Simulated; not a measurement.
O in its lowest state found on the top face of a (111) slab of Al (Fm-3m (No. 225)), 4 planes, outer planes Al (top) and Al (bottom); 1 a cell of 6.98 Å², its atoms last:

```xyz
5
Lattice="2.8394 0.0000 0.0000 -1.4197 2.4590 0.0000 0.0000 0.0000 25.9551" Properties=species:S:1:pos:R:3 pbc="T T T"
Al    1.4197    0.8197    8.5000
Al    0.0000    1.6393   10.8184
Al   -0.0043    0.0025   13.1063
Al    1.4106    0.8249   15.4812
O     1.4106   -0.8144   16.2058
```

Computed with DFT PBEsol, scalar-relativistic, plane waves, PAW. Cutoff 420 eV; k points 12×12×1 on the computed 5-atom cell (Γ-centred); Gaussian smearing, width 0.10 eV; no spin polarisation. The cell repeats along c with a dipole correction in the vacuum.

The clean top face has a work function of 4.10 eV. Adsorption changes the slab's dipole along +c by Δp = -0.0314 e·Å a cell (-0.15 D an adsorbate).

Question: What change of work function does the Helmholtz equation give?

Answer: A sheet of dipoles makes a step in an electron's potential energy of −e·Δp/(ε0·A), and e/ε0 = 180.95 eV·Å for Δp in e·Å: −180.95 × (-0.0314)/6.98 = +0.81 eV. This is the change of φ(top) − φ(bottom). If the bottom face is unmoved, φ(top) becomes 4.91 eV.

Question: How does that compare with the calculation?

Answer: φ(top) changes by +0.83 eV and φ(bottom) by +0.02 eV, so their difference changes by +0.81 eV. The bottom face hardly moves.

Question: What does the sign say about the electrons?

Answer: The change of dipole points into the surface (negative end outward), so the work function rises. Electrons gather on the vacuum side. Δp also holds the adsorbate's own dipole and the moves of the surface atoms, so it isn't a charge transfer alone.

Spin polarisation was left out, and a magnetic state may lie lower.

Wall times, where recorded: PBEsol cell relaxation, 1.8 s on 4 threads of Arm Neoverse V1; PBEsol relaxation (4 runs, 4 to 5 atoms), 17 s to 2.3 min each on one thread of Arm Neoverse V1; PBEsol single point, 2.3 min on 4 threads (processor not recorded). Launch command of the longest: `dft run input.yaml --threads 1 --pin off --max-ram 2560MiB --backend cpu --events-out ev --progress --plain --runs-dir out`. This isn't a like-for-like benchmark. Some hosts were shared, and the program was a development build.
